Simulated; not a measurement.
A crystal relaxed with r2SCAN has space group Pm-3m (No. 221) and a = 3.790 Å.

```csv
atom,site,x,y,z
Xx,1b,0.5000,0.5000,0.5000
Co,1a,0.0000,0.0000,0.0000
O,3d,0.5000,0.0000,0.0000
```

With r2SCAN the valence top lies at R and the conduction bottom at Γ, 0.13 eV higher; the smallest vertical gap, at X, is 0.49 eV. The lowest empty level at X lies only 18 meV higher, so the place of the conduction bottom isn't settled. PBE gives no gap: the lowest nominally empty band dips 0.72 eV below the top of the last filled one (its bottom at Γ, the top at R), so the cell is a metal or semimetal at this level. Meshes: r2SCAN 6×6×6, PBE 6×6×6.

Task: Which element is Xx?
A. Sc
B. La
C. Y
D. Lu

Result: B. Xx is La: LaCoO3 (Pm-3m) from a database of computed structures. La is surrounded by 12 O at 2.68 Å; Co is surrounded by 6 O at 1.89 Å; O is surrounded by 2 Co at 1.89 Å and 4 La at 2.68 Å.

Calculated for a static, non-magnetic cell.

The runs are scalar-relativistic, without spin-orbit coupling.

Wall time of the runs with 5 atoms in the input: PBE band structure, 0.72 s; r2SCAN single point, 1.1 s; PBE relaxation, 1.4 s; r2SCAN relaxation, 3 s. They ran on 4 threads of Intel Xeon 6975P-C (Granite Rapids). This isn't a like-for-like benchmark. The hosts were shared, so the times are rough. The program was a development build.
